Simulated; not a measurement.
Structure: RuP3 (P-1) from a database of computed structures, at its r2SCAN minimum. The symmetry is P-1 (No. 2, triclinic); a = 5.895 Å, b = 5.952 Å, c = 8.117 Å, α = 68.7°, β = 70.3°, γ = 72.8° in the conventional setting, 15.30 Å³ an atom. P has 1 P at 2.21 Å and 3 Ru at 2.37–2.42 Å; P has 3 P at 2.19–2.23 Å and 1 Ru at 2.29 Å; P has 3 P at 2.19–2.21 Å and 1 Ru at 2.40 Å; P has 1 P at 2.21 Å and 3 Ru at 2.35–2.42 Å; P has 2 P at 2.18–2.21 Å and 2 Ru at 2.38–2.41 Å; P has 2 P at 2.18–2.20 Å and 2 Ru at 2.36–2.38 Å; Ru has 6 P at 2.35–2.42 Å; Ru has 6 P at 2.29–2.42 Å.

The questions ask for values computed with an electronic-structure code on this geometry. The values are computed, non-magnetic, and not measurements.

Problem. What gap does r2SCAN give, and where are the band edges?

Solution. With r2SCAN the valence top lies at Γ and the conduction bottom at k = (0.182, 0.328, -1/2), 1.18 eV higher; the smallest vertical gap, at Γ, is 1.34 eV.

Problem. Estimate the gap with PBE+SOC on 6×6×4.

Solution. PBE+SOC gives an indirect gap of 0.97 eV, from Γ to k = (0.182, 0.328, -1/2); the least direct gap is 1.15 eV at Γ. Spin-orbit coupling itself accounts for -0.01 eV. The gap differs by -0.21 eV from r2SCAN's.

Problem. Estimate the gap with HSE06 on 4×4×2.

Solution. With HSE06 the valence top lies at Z and the conduction bottom at k = (0.182, 0.328, -1/2), 1.92 eV higher; the smallest vertical gap, at Γ, is 2.09 eV. The gap differs by +0.74 eV from r2SCAN's.

Problem. What do these levels agree on?

Solution. r2SCAN covers 21 % of the step from PBE to HSE06. Spin-orbit coupling moves the least or the direct gap by up to 0.01 eV, so it can be left out where a tenth of an eV counts. Among these functionals the gap stays indirect.

Only the levels marked +SOC include spin-orbit coupling.

Where an edge lies off the special points, it is a point of the mesh or the k point where a search put PBE's edge or least direct gap, reused for the other functionals, whose own edges may lie a little apart.

Coordinates of k points refer to the reciprocal vectors of the primitive cell of the runs.

The meshes of the hybrids are coarse, so their gaps aren't converged to the digits shown.

Run times: 7 timed runs behind this (inputs of 16 atoms) needed 21 s to 2.7 min of wall time each (median 32 s), on one NVIDIA H100 GPU, with 2 threads of AMD EPYC 7R13 (Zen 3). For example: r2SCAN single point, 21 s; PBE band structure, 21 s; PBE relaxation, 32 s; r2SCAN relaxation, 34 s; HSE06 single point, 2 min. The times give a sense of scale, and aren't a controlled comparison. The hosts were shared with other jobs. The program was a development build.
